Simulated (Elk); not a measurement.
# AgCl: responses from an all-electron ground state

Aim: an all-electron ground state, then a pass on a fine mesh and the responses that follow from it, each started from the saved state. Runs: reference run (Elk).

The COD entry's cell or inner coordinates are ideal or old and differ from later refinements, so a difference from it is no clean test against experiment.

Program: Elk 11.2.3 (patched build). Level of theory: DFT PBEsol, all-electron APW+lo, scalar-relativistic unless said. These are calculated values, not measurements.

**What was measured.**

From a printed reference work, data compilation, for a bulk crystal of AgCl: band gap 3.249 eV (indirect).

How close the calculation comes is told below.

## (1) The structure to begin with

The structure is cubic, space group Fm-3m (No. 225). The conventional cell has a = 5.470 Å, b = 5.470 Å, c = 5.470 Å, α = 90.00°, β = 90.00°, γ = 90.00°. Ag (site symmetry m-3m) has 6 Cl at 2.73 Å as nearest neighbours. Around Cl (site symmetry m-3m) lie 6 Ag at 2.73 Å.

Structure file:

```cif
data_structure
_symmetry_space_group_name_H-M 'P 1'
_symmetry_Int_Tables_number 1
_cell_length_a 3.8679
_cell_length_b 3.8679
_cell_length_c 3.8679
_cell_angle_alpha 60.000
_cell_angle_beta 60.000
_cell_angle_gamma 60.000
_cell_volume 40.92
loop_
_atom_site_label
_atom_site_type_symbol
_atom_site_fract_x
_atom_site_fract_y
_atom_site_fract_z
_atom_site_occupancy
Ag1 Ag 0.00000 0.00000 0.00000 1
Cl1 Cl 0.50000 0.50000 0.50000 1
```

Cartesian axes are those of the input's lattice vectors. The structure goes back to a database entry.

## (2) Reference run, ground state, Elk

Input file elk.in:

```
tasks
  0

xctype
  22

rgkmax
  7.5

gmaxvr
  14.0

lmaxapw
  9

lmaxo
  7

lmaxi
  2

nrmtscf
  1.5

lradstp
  4

nempty
  5

epspot
  1e-06

epsengy
  0.0001

maxscl
  150

swidth
  0.001

sppath
  './'

avec
  0.00000000000 5.16840095085 5.16840095085
  5.16840095085 0.00000000000 5.16840095085
  5.16840095085 5.16840095085 0.00000000000

atoms
  2
  'Ag.in'
  1
  0.000000000000 0.000000000000 0.000000000000   0.000 0.000 0.000
  'Cl.in'
  1
  0.500000000000 0.500000000000 0.500000000000   0.000 0.000 0.000

ngridk
  8 8 8
```

The species files are Elk's own, with muffin-tin radii of Ag 2.58, Cl 2.18 bohr and local orbitals added for Cl d.

Launch:

```console
OMP_NUM_THREADS=1 elk
```

Standard output:

```text
┌─────────────────────────────────┐
│ Elk code version 11.2.3 started │
└─────────────────────────────────┘

Info(readinput): the functional depends on the density's gradient
 twice the muffin-tin radial points are taken where nrmtscf is not given

┌──────────────────┐
│ Current task : 0 │
└──────────────────┘

┌──────────────────┐
│ Elk code stopped │
└──────────────────┘
```

INFO.OUT:

```text
┌─────────────────────────┐
│ Elk code version 11.2.3 │
└─────────────────────────┘

All units are atomic (Hartree, Bohr, etc.)

┌─────────────────────────────────────────────────┐
│ Ground-state run starting from atomic densities │
└─────────────────────────────────────────────────┘

Lattice vectors :
   0.000000000       5.168400951       5.168400951
   5.168400951       0.000000000       5.168400951
   5.168400951       5.168400951       0.000000000

Reciprocal lattice vectors :
 -0.6078461566      0.6078461566      0.6078461566
  0.6078461566     -0.6078461566      0.6078461566
  0.6078461566      0.6078461566     -0.6078461566

Unit cell volume      :    276.1204604
Brillouin zone volume :   0.8983405761

Muffin-tin inner radius fraction :   0.1000000000E-01

Nuclei treated as point charges

Species : 1 (Ag)
 parameters loaded from : Ag.in
 name : silver
 nuclear charge    :   -47.00000000
 electronic charge :    47.00000000
 atomic mass :    196631.6998
 muffin-tin radius :    2.580000000
 number of radial points in muffin-tin :    897
 inner part over the whole radius :   0.9925039028E-02
 number on inner part of muffin-tin    :    645
 approximate nuclear radius :   0.8648227117E-04
 number of mesh points to nuclear radius :    334
 atomic positions (lattice), magnetic fields (Cartesian) :
  1 :   0.00000000  0.00000000  0.00000000    0.00000000  0.00000000  0.00000000

Species : 2 (Cl)
 parameters loaded from : Cl.in
 name : chlorine
 nuclear charge    :   -17.00000000
 electronic charge :    17.00000000
 atomic mass :    64626.86550
 muffin-tin radius :    2.180000000
 number of radial points in muffin-tin :    597
 inner part over the whole radius :   0.9626282615E-02
 number on inner part of muffin-tin    :    421
 approximate nuclear radius :   0.6305718926E-04
 number of mesh points to nuclear radius :    201
 atomic positions (lattice), magnetic fields (Cartesian) :
  1 :   0.50000000  0.50000000  0.50000000    0.00000000  0.00000000  0.00000000

Total number of atoms per unit cell :    2
Total muffin-tin volume :    115.3330772
 ratio of muffin-tin to unit cell volume :   0.4176911664

Spin treatment :
 spin-unpolarised

Number of Bravais lattice symmetries :   48
Number of crystal symmetries         :   48
Crystal has inversion symmetry
Real symmetric eigensolver will be used

k-point grid :      8     8     8
k-point offset :    0.000000000       0.000000000       0.000000000
k-point set is reduced with full crystal symmetry group
Total number of k-points :       29

Muffin-tin radius times maximum |G+k| :    7.500000000
 using average radius
Maximum |G+k| for APW functions       :    3.151260504
Maximum (1/2)|G+k|²                   :    4.965221383
Maximum |G| for potential and density :    14.00000000
Constant for pseudocharge density :    9
 order of it for each species :   16  16
 order of it for pair densities of each species (exact exchange by exxq0 0: 17) :   13   9
Radial integration step length :    4

G-vector grid sizes :     35    35    35
Number of G-vectors :    12675

Maximum angular momentum used for
 APW functions            :    9
 outer part of muffin-tin :    7
 inner part of muffin-tin :    2

Total nuclear charge    :   -64.00000000
Total core charge       :    38.00000000
Total valence charge    :    26.00000000
Total excess charge     :    0.000000000
Total electronic charge :    64.00000000

Effective Wigner radius, rₛ :    1.009896038

Number of empty states         :     10
Total number of valence states :     24
Total number of core states    :     38

Third-order local-orbitals added for an l without core states : T
Total number of local-orbitals :     33

Exchange-correlation functional :     22     0     0
 PBEsol, Phys. Rev. Lett. 100, 136406 (2008)
 gradient requirement :    1
 generalised gradient approximation (GGA)

Smearing type :    3
 Fermi-Dirac
Smearing width :   0.1000000000E-02
Effective electronic temperature (K) :    315.7750248

Mixing type :    3
 Broyden mixing, J. Phys. A: Math. Gen. 17, L317 (1984)

Kohn-Sham potential initialised from atomic data

┌──────────────────────────────┐
│ Self-consistent loop started │
└──────────────────────────────┘

┌─────────────────┐
│ Loop number : 1 │
└─────────────────┘

Energies :
 Fermi                       :     0.20772798591551E-01
 sum of occupied eigenvalues :     -3450.6506256756
 electron kinetic            :      6021.4057172322
 core electron kinetic       :      5807.2080300104
 Coulomb                     :     -11623.070705932
 Coulomb potential           :     -9240.1796730623
 nuclear-nuclear             :     -638.22344352134
 electron-nuclear            :     -12744.281169653
 Hartree                     :      1759.4339072420
 Madelung                    :     -7002.9808694008
 xc potential                :     -231.87666984549
 exchange                    :     -170.72283511197
 correlation                 :     -3.6189437280236
 electron entropic           :    -0.56827338580661E-07
 total energy                :     -5776.0067675966

Density of states at Fermi energy :   0.5700063514E-02
 (states/Hartree/unit cell)

Estimated indirect band gap :   0.1721393893E-01
 from k-point 5 to k-point 1
Estimated direct band gap   :   0.9873879466E-01
 at k-point 1

Charges :
 core                        :    38.00000000
 valence                     :    26.00000000
 interstitial                :    2.682476546
 muffin-tins (core leakage)
  species : 1 (Ag)
   atom 1                    :    45.65072218     ( -0.1151030144E-05)
  species : 2 (Cl)
   atom 1                    :    15.66680127     (  0.1643216560E-04)
 total in muffin-tins        :    61.31752345
 total calculated charge     :    63.99951096
 total charge                :    64.00000000
 error                       :   0.4890419133E-03

[... loops left out ...]

┌──────────────────┐
│ Loop number : 15 │
└──────────────────┘

Energies :
 Fermi                       :     0.13914950932402
 sum of occupied eigenvalues :     -3443.9073317934
 electron kinetic            :      6023.2214214609
 core electron kinetic       :      5807.2234055648
 Coulomb                     :     -11624.413476240
 Coulomb potential           :     -9238.0662689043
 nuclear-nuclear             :     -638.22344352134
 electron-nuclear            :     -12749.025590546
 Hartree                     :      1762.8355578277
 Madelung                    :     -7005.3803417875
 xc potential                :     -229.06248434990
 exchange                    :     -170.82164626990
 correlation                 :     -3.6209872786806
 electron entropic           :    -0.74089096912450E-09
 total energy                :     -5775.6346883281

Density of states at Fermi energy :   0.5066241244E-04
 (states/Hartree/unit cell)

Estimated indirect band gap :   0.2653549044E-01
 from k-point 5 to k-point 1
Estimated direct band gap   :   0.1168338501
 at k-point 2

Charges :
 core                        :    38.00000000
 valence                     :    26.00000000
 interstitial                :    2.662643800
 muffin-tins (core leakage)
  species : 1 (Ag)
   atom 1                    :    45.77014456     ( -0.1151054523E-05)
  species : 2 (Cl)
   atom 1                    :    15.56721164     (  0.1634413283E-04)
 total in muffin-tins        :    61.33735620
 total calculated charge     :    63.99947624
 total charge                :    64.00000000
 error                       :   0.5237585475E-03

┌──────────────────────────────┐
│ Self-consistent loop stopped │
└──────────────────────────────┘

Wrote STATE.OUT
```

It took 8.7 s on 1 thread of Intel Xeon Platinum 8488C (Sapphire Rapids), shared host; peak memory 0.07 GiB.

Gap on this mesh: 0.722 eV, least direct gap 3.179 eV.

## (3) Reference run, fine mesh, Elk

Edit elk.in of step 2 so:

```diff
@@ -1,3 +1,4 @@
 tasks
-  0
+  1
+  120
 
@@ -28,3 +29,3 @@
 nempty
-  5
+  15
 
@@ -37,3 +38,3 @@
 maxscl
-  150
+  1
 
@@ -41,2 +42,8 @@
   0.001
+
+lorbcnd
+  .true.
+
+nxlo
+  3
 
@@ -60,2 +67,2 @@
 ngridk
-  8 8 8
+  16 16 16
```

Launch:

```console
OMP_NUM_THREADS=1 elk
```

Standard output:

```text
┌─────────────────────────────────┐
│ Elk code version 11.2.3 started │
└─────────────────────────────────┘

Info(readinput): the functional depends on the density's gradient
 twice the muffin-tin radial points are taken where nrmtscf is not given

┌──────────────────┐
│ Current task : 1 │
└──────────────────┘

┌────────────────────┐
│ Current task : 120 │
└────────────────────┘

Info(writepmat):
 momentum matrix elements written to file PMAT.OUT

┌──────────────────┐
│ Elk code stopped │
└──────────────────┘
```

INFO.OUT:

```text
┌─────────────────────────┐
│ Elk code version 11.2.3 │
└─────────────────────────┘

All units are atomic (Hartree, Bohr, etc.)

┌──────────────────────────────────────────┐
│ Ground-state run resuming from STATE.OUT │
└──────────────────────────────────────────┘

Lattice vectors :
   0.000000000       5.168400951       5.168400951
   5.168400951       0.000000000       5.168400951
   5.168400951       5.168400951       0.000000000

Reciprocal lattice vectors :
 -0.6078461566      0.6078461566      0.6078461566
  0.6078461566     -0.6078461566      0.6078461566
  0.6078461566      0.6078461566     -0.6078461566

Unit cell volume      :    276.1204604
Brillouin zone volume :   0.8983405761

Muffin-tin inner radius fraction :   0.1000000000E-01

Nuclei treated as point charges

Species : 1 (Ag)
 parameters loaded from : Ag.in
 name : silver
 nuclear charge    :   -47.00000000
 electronic charge :    47.00000000
 atomic mass :    196631.6998
 muffin-tin radius :    2.580000000
 number of radial points in muffin-tin :    897
 inner part over the whole radius :   0.9925039028E-02
 number on inner part of muffin-tin    :    645
 approximate nuclear radius :   0.8648227117E-04
 number of mesh points to nuclear radius :    334
 atomic positions (lattice), magnetic fields (Cartesian) :
  1 :   0.00000000  0.00000000  0.00000000    0.00000000  0.00000000  0.00000000

Species : 2 (Cl)
 parameters loaded from : Cl.in
 name : chlorine
 nuclear charge    :   -17.00000000
 electronic charge :    17.00000000
 atomic mass :    64626.86550
 muffin-tin radius :    2.180000000
 number of radial points in muffin-tin :    597
 inner part over the whole radius :   0.9626282615E-02
 number on inner part of muffin-tin    :    421
 approximate nuclear radius :   0.6305718926E-04
 number of mesh points to nuclear radius :    201
 atomic positions (lattice), magnetic fields (Cartesian) :
  1 :   0.50000000  0.50000000  0.50000000    0.00000000  0.00000000  0.00000000

Total number of atoms per unit cell :    2
Total muffin-tin volume :    115.3330772
 ratio of muffin-tin to unit cell volume :   0.4176911664

Spin treatment :
 spin-unpolarised

Number of Bravais lattice symmetries :   48
Number of crystal symmetries         :   48
Crystal has inversion symmetry
Real symmetric eigensolver will be used

k-point grid :     16    16    16
k-point offset :    0.000000000       0.000000000       0.000000000
k-point set is reduced with full crystal symmetry group
Total number of k-points :      145

Muffin-tin radius times maximum |G+k| :    7.500000000
 using average radius
Maximum |G+k| for APW functions       :    3.151260504
Maximum (1/2)|G+k|²                   :    4.965221383
Maximum |G| for potential and density :    14.00000000
Constant for pseudocharge density :    9
 order of it for each species :   16  16
 order of it for pair densities of each species (exact exchange by exxq0 0: 17) :   13   9
Radial integration step length :    4

G-vector grid sizes :     35    35    35
Number of G-vectors :    12675

Maximum angular momentum used for
 APW functions            :    9
 outer part of muffin-tin :    7
 inner part of muffin-tin :    2

Total nuclear charge    :   -64.00000000
Total core charge       :    38.00000000
Total valence charge    :    26.00000000
Total excess charge     :    0.000000000
Total electronic charge :    64.00000000

Effective Wigner radius, rₛ :    1.009896038

Number of empty states         :     30
Total number of valence states :     44
Total number of core states    :     38

Conduction state local-orbitals added automatically
Third-order local-orbitals added for an l without core states : F
Total number of local-orbitals :    210

Exchange-correlation functional :     22     0     0
 PBEsol, Phys. Rev. Lett. 100, 136406 (2008)
 gradient requirement :    1
 generalised gradient approximation (GGA)

Smearing type :    3
 Fermi-Dirac
Smearing width :   0.1000000000E-02
Effective electronic temperature (K) :    315.7750248

Mixing type :    3
 Broyden mixing, J. Phys. A: Math. Gen. 17, L317 (1984)

Potential read in from STATE.OUT

┌──────────────────────────────┐
│ Self-consistent loop started │
└──────────────────────────────┘

┌─────────────────┐
│ Loop number : 1 │
└─────────────────┘

Reached self-consistent loops maximum

Energies :
 Fermi                       :     0.13966686344120
 sum of occupied eigenvalues :     -3443.9078560077
 electron kinetic            :      6023.3267757124
 core electron kinetic       :      5807.2226496025
 Coulomb                     :     -11624.514575503
 Coulomb potential           :     -9238.0669723640
 nuclear-nuclear             :     -638.22344352134
 electron-nuclear            :     -12749.212210920
 Hartree                     :      1762.9210789385
 Madelung                    :     -7005.4810893207
 xc potential                :     -229.16765935617
 exchange                    :     -170.82731210672
 correlation                 :     -3.6210397491461
 electron entropic           :    -0.16022692798053E-09
 total energy                :     -5775.6361516462

Density of states at Fermi energy :   0.1074498055E-04
 (states/Hartree/unit cell)

Estimated indirect band gap :   0.2653540423E-01
 from k-point 9 to k-point 1
Estimated direct band gap   :   0.1099063080
 at k-point 24

Charges :
 core                        :    38.00000000
 valence                     :    26.00000000
 interstitial                :    2.664494224
 muffin-tins (core leakage)
  species : 1 (Ag)
   atom 1                    :    45.76856373     ( -0.1151053905E-05)
  species : 2 (Cl)
   atom 1                    :    15.56694204     (  0.1634413172E-04)
 total in muffin-tins        :    61.33550578
 total calculated charge     :    63.99947764
 total charge                :    64.00000000
 error                       :   0.5223620491E-03

┌──────────────────────────────┐
│ Self-consistent loop stopped │
└──────────────────────────────┘
```

It took 12 s on 1 thread of Intel Xeon Platinum 8488C (Sapphire Rapids), shared host; peak memory 0.12 GiB.

Gap on this mesh: 0.722 eV, least direct gap 2.991 eV.

Levels at named points (eV over the valence top; four bands under the gap, four over):

```tsv
point	v4	v3	v2	v1	c1	c2	c3	c4
Γ	-2.60	-2.51	-2.51	-2.51	0.72	10.56	10.56	10.56
L	-2.23	-1.90	0.00	0.00	3.91	6.66	7.37	7.37
K	-2.16	-1.97	-1.77	-1.14	3.45	7.07	8.00	9.70
X	-2.39	-2.10	-2.10	-1.98	2.15	7.74	8.60	11.57
W	-2.14	-2.09	-2.08	-1.31	4.14	7.70	7.70	7.84
```

## (4) Reference run, optics, Elk

Edit elk.in of step 3 so:

```diff
@@ -1,4 +1,3 @@
 tasks
-  1
-  120
+  121
 
@@ -38,6 +37,6 @@
 maxscl
-  1
+  150
 
 swidth
-  0.001
+  0.007
 
@@ -48,2 +47,5 @@
   3
+
+intraband
+  .false.
 
@@ -68 +70,10 @@
   16 16 16
+
+wplot
+  125 100 0
+  0.007350 0.926083
+
+optcomp
+  1 1
+  2 2
+  3 3
```

Launch:

```console
OMP_NUM_THREADS=1 elk
```

Standard output:

```text
┌─────────────────────────────────┐
│ Elk code version 11.2.3 started │
└─────────────────────────────────┘

Info(readinput): the functional depends on the density's gradient
 twice the muffin-tin radial points are taken where nrmtscf is not given

┌────────────────────┐
│ Current task : 121 │
└────────────────────┘

Info(dielectric):
 dielectric tensor written to EPSILON_ij.OUT
 optical conductivity written to SIGMA_ij.OUT
 for components
  i = 1, j = 1
  i = 2, j = 2
  i = 3, j = 3

┌──────────────────┐
│ Elk code stopped │
└──────────────────┘
```

It took 24 s on 1 thread of Intel Xeon Platinum 8488C (Sapphire Rapids), shared host; peak memory 0.05 GiB.

Dielectric function (independent particles; smoothed further over energy, so single values depart from the program's file; independent particles, no excitons); n, R and the loss function are for light polarised along x:

```tsv
E (eV)	Re εxx	Im εxx	n	R	loss
1.0	5.88	0.06	2.43	0.173	0.002
2.0	6.51	0.21	2.55	0.191	0.005
3.0	7.96	1.55	2.83	0.233	0.024
4.0	7.66	4.52	2.88	0.265	0.057
5.0	3.76	6.40	2.36	0.281	0.116
6.0	2.76	4.30	1.98	0.213	0.165
7.0	2.75	3.54	1.90	0.181	0.176
8.0	2.91	4.82	2.07	0.232	0.152
9.0	0.88	4.60	1.67	0.260	0.210
10.0	0.45	4.11	1.52	0.258	0.240
11.0	-0.02	2.85	1.19	0.236	0.351
12.0	-0.14	2.95	1.19	0.250	0.338
13.0	-0.50	2.02	0.89	0.267	0.467
14.0	-0.17	1.40	0.79	0.209	0.702
15.0	0.17	1.29	0.86	0.146	0.762
16.0	0.15	1.19	0.82	0.145	0.825
17.0	0.36	0.99	0.84	0.100	0.895
18.0	0.42	1.10	0.89	0.098	0.793
19.0	0.37	1.07	0.87	0.103	0.838
20.0	0.24	0.89	0.76	0.115	1.045
21.0	0.37	0.67	0.75	0.079	1.146
22.0	0.47	0.65	0.80	0.061	1.016
23.0	0.53	0.52	0.80	0.044	0.939
24.0	0.69	0.57	0.89	0.031	0.712
25.0	0.71	0.63	0.91	0.034	0.703
```

## (5) Reference run, band lines, Elk

Edit elk.in of step 4 so:

```diff
@@ -1,3 +1,3 @@
 tasks
-  121
+  20
 
@@ -40,3 +40,3 @@
 swidth
-  0.007
+  0.001
 
@@ -47,5 +47,2 @@
   3
-
-intraband
-  .false.
 
@@ -71,9 +68,5 @@
 
-wplot
-  125 100 0
-  0.007350 0.926083
-
-optcomp
-  1 1
-  2 2
-  3 3
+plot1d
+  2 9
+  0.0000000000 -0.0174115508 -0.0174115508
+  0.0000000000 0.0174115508 0.0174115508
```

Launch:

```console
OMP_NUM_THREADS=1 elk
```

The terminal shows:

```text
┌─────────────────────────────────┐
│ Elk code version 11.2.3 started │
└─────────────────────────────────┘

Info(readinput): the functional depends on the density's gradient
 twice the muffin-tin radial points are taken where nrmtscf is not given

┌───────────────────┐
│ Current task : 20 │
└───────────────────┘

Info(bandstr):
 Band structure plot written to BAND.OUT

 Fermi energy is at zero in plot

 Vertex location lines written to BANDLINES.OUT

┌──────────────────┐
│ Elk code stopped │
└──────────────────┘
```

Wall time 12 s (1 thread of Intel Xeon Platinum 8488C (Sapphire Rapids), shared host); peak memory 0.06 GiB.

Masses from fits along short lines (electron masses, negative for holes):

```tsv
side	k	direction	branch	mass
conduction	(0.000, 0.000, 0.000)	100	1	0.255
conduction	(0.000, 0.000, 0.000)	001	1	0.255
conduction	(0.000, 0.000, 0.000)	110	1	0.255
conduction	(0.000, 0.000, 0.000)	111	1	0.254
```

## (6) Gaps side by side

| run | mesh | volume (Å³/atom) | gap (eV) | direct gap (eV) |
| --- | --- | --- | --- | --- |
| PBEsol | 16×16×16 | 20.46 | 0.72 | 2.99 |

## (7) Results

| quantity | value |
| --- | --- |
| gap, PBEsol | 0.72 eV |
| strongest local maximum of Im εxx and peak of the loss along x, PBEsol, independent particles | 4.8 and 20.6 eV |
| lightest electron mass, PBEsol | 0.254 |

What this shows: The gap on the mesh is 0.72 eV; semilocal functionals usually give too little. Against the measured gap of AgCl, 3.249 eV (indirect; a printed reference work, data compilation), the calculated 0.72 eV is off by -77.8 %. So large a miss can be the level of theory's own, or it may mean another phase, state or a wrong row. That is the PBEsol value, without temperature or excitons. Spectra are summed at the mesh's points alone, so fine wiggles come from the mesh. Cautions: no spin-orbit coupling on heavy atoms; the listed cell is idealised, measured hot or off later refinements.
